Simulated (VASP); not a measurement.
Wanted: the native input for a VASP 6.6.1 run.

| Item | Value |
| --- | --- |
| Task | relaxation of cell and atoms |
| Functional | BLYP |
| Dispersion | D4 |
| Potentials or basis | VASP PAW PBE potentials, release 64 (Te, Mg) |
| Cutoff | 600 eV |
| k mesh | 7 × 7 × 4 |
| Occupations | fermi-dirac, width 0.05 eV |
| Spin | no spin polarisation |
| Further INCAR settings | ALGO = Fast; EDIFF = 1e-06; IBRION = 2; EDIFFG = -0.01; NSW = 40; ISIF = 3 |

The structure of MgTe lies in POSCAR:

```
MgTe
1.0
    4.5200000000      0.0000000000      0.0000000000
   -2.2600000000      3.9144348251      0.0000000000
    0.0000000000      0.0000000000      7.3300000000
Te Mg
2 2
Direct
    0.6666666667      0.3333333333      0.8850000000
    0.3333333333      0.6666666667      0.3850000000
    0.6666666667      0.3333333333      0.5000000000
    0.3333333333      0.6666666667      0.0000000000
```

One way to write it, as run:

INCAR

```
PREC     = Accurate       # precision mode
ENCUT    = 600            # plane-wave cutoff, eV
EDIFF    = 1E-6           # SCF threshold, eV
ISMEAR   = -1             # smearing method
SIGMA    = 0.05           # smearing width, eV
LREAL    = F              # projectors in reciprocal space
LASPH    = T              # aspherical terms in the spheres
NELM     = 60             # most SCF steps
ALGO     = Fast           # electronic algorithm
ISIF     = 3              # what is computed and relaxed
LWAVE    = F              # write WAVECAR
LCHARG   = F              # write CHGCAR
GGA      = B5             # functional
ALDAX    = 1.0          
AGGAX    = 1.0          
AGGAC    = 1.0          
ALDAC    = 0.0          
IVDW     = 13             # dispersion correction
VDW_S6   = 1.0          
VDW_S8   = 2.34076671   
VDW_A1   = 0.44488865   
VDW_A2   = 4.0933009    
IBRION   = 2              # ionic algorithm
NSW      = 40             # ionic steps
EDIFFG   = -0.01          # ionic threshold
```

KPOINTS

```
Automatic mesh
0
Gamma
  7 7 4
```

Potentials or basis: VASP PAW PBE potentials, release 64 (Te, Mg).

The run is started by

```bash
$ cat potpaw_PBE.64/Te/POTCAR potpaw_PBE.64/Mg/POTCAR > POTCAR
$ mpirun -np 1 vasp_std > vasp.out
```

Results of the run:

| Item | Value |
| --- | --- |
| Relaxed volume | 33.09 Å³/atom |
| Relaxed cell | a = 4.539 Å, b = 4.539 Å, c = 7.417 Å, α = 90.00°, β = 90.00°, γ = 120.00° |
| Space group after relaxing (to 0.05 Å) | P6_3mc (No. 186) |
| Energy gained by relaxing | 5.6 meV/atom |
| Ionic steps | 7 |
| Pressure after relaxing | 0.0 GPa |
| Largest force after relaxing | 0.005 eV/Å |
| Band gap on the k mesh | 2.66 eV, direct |
| Dispersion energy per atom | -0.492 eV |

Caveat: the PAW data sets were made with another functional, which shifts forces and pressure a little; spin-orbit coupling is left out, which moves the levels of the heavy elements.

Wall time 4.6 min on 1 thread of AMD EPYC 9R45 96-Core Processor (Zen 5) (shared host), peak memory 0.27 GiB.
